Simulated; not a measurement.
**Stress against strain in BN**

```xyz
2
Lattice="0.0000 1.8075 1.8075 1.8075 0.0000 1.8075 1.8075 1.8075 0.0000" Properties=species:S:1:pos:R:3 pbc="T T T"
B     0.0000    0.0000    0.0000
N     2.7113    2.7113    2.7113
```

Atoms are numbered in the order listed.

The cell comes from COD entry 9008834, which wasn't checked; take it as a given geometry.

These are results of DFT, LDA, all-electron LAPW, scalar-relativistic, not measurements.

The runs use a Γ-centred 11×11×11 k mesh, Fermi–Dirac smearing of 0.02 eV, basis error target 0.5 meV/atom, no spin polarisation.

The strain is applied along the Cartesian axes of the cell as listed (the other components stay zero). Fractional coordinates are held (clamped ions).

σ is the change of stress from the unstrained cell, whose pressure is -10.85 GPa (positive in compression); in σ tension is positive, so slopes are stress–strain coefficients at that pressure.

Only quantities that a quadratic follows smoothly over the whole series are listed; rougher ones are left out.

```csv
εzz,σzz (GPa),σxx (GPa)
-0.0200,-15.82,-3.49
-0.0100,-7.82,-1.65
0.0000,0.00,0.00
0.0200,15.12,2.81
```

Question: Fit the series and read off the stiffness at zero strain.

Answer: Least-squares fits y = p0 + p1 x + p2 x² to the rows give σzz (GPa): p1 = 773, p2 = -880; σxx (GPa): p1 = 157, p2 = -860. So C11 = 773 GPa and C12 = 157 GPa, which gives B = (C11 + 2 C12)/3 = 362 GPa.

Question: One run, at εzz = 0.0100, is withheld. Predict its row.

Answer: The fits give 7.65, 1.49; the run gave 7.65, 1.49.

Timing: 5 timed runs behind this (inputs of 2 atoms) took 6.9 to 12 s of wall time each (median 11 s), on one thread of Intel Xeon Platinum 8488C (Sapphire Rapids). Launch command: `dft run input.yaml --threads 1 --pin off --max-ram 3072MiB --backend cpu --events-out ev --progress --plain --runs-dir out`. The hosts were shared, and the program was a development build.
